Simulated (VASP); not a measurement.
Crystal: PrIn3.

```
Pr In
1.0
     4.67070    0.00000    0.00000
     0.00000    4.67070    0.00000
     0.00000    0.00000    4.67070
Pr In
1 3
Direct
  0.00000 0.00000 0.00000
  0.50000 0.50000 0.00000
  0.50000 0.00000 0.50000
  0.00000 0.50000 0.50000
```

Base run:

| Item | Value |
| --- | --- |
| Program | VASP 6.6.1 |
| Functional | LDA |
| Potentials or basis | VASP PAW PBE potentials, release 64 (Pr_3, In_d), 4f in core |
| Cutoff | 520 eV |
| k mesh | 6 × 6 × 6 |
| Occupations | gaussian, width 0.02 eV |
| Spin | collinear spin, ferromagnetic start |
| Starting moments | [2.0, 0.0, 0.0, 0.0] μB |

Its results: band gap on the k mesh none (metal or under the smearing width); pressure -2.6 GPa; net moment 0.00 μB per cell.

Question: The run is repeated on the same cell with these changes: functional from LDA to PBE; further incar settings from ALGO = Normal; EDIFF = 1e-07 to ALGO = Normal; EDIFF = 1.00e-06. What comes out?

Answer: Band gap on the k mesh none (metal or under the smearing width); pressure 2.8 GPa; net moment 0.00 μB per cell.

Caveats: the magnetic or orbital state may not be the lowest; spin-orbit coupling is left out, which moves the levels of the heavy elements; the 4f electrons are frozen in the core as for a trivalent ion, so they carry no moment and show no levels; the PAW data sets were made with another functional, which shifts forces and pressure a little (some runs); ASE's xc='lda' writes no GGA tag, so the PBE potentials set the functional and the run is PBE (some runs).

Run times: of two timed runs behind this (LDA single point; inputs of 4 atoms), the shorter took 73 s of wall time and the longer 2 min, on one MPI rank of Intel Xeon Platinum 8488C (Sapphire Rapids). The hosts were shared, so the times are rough.
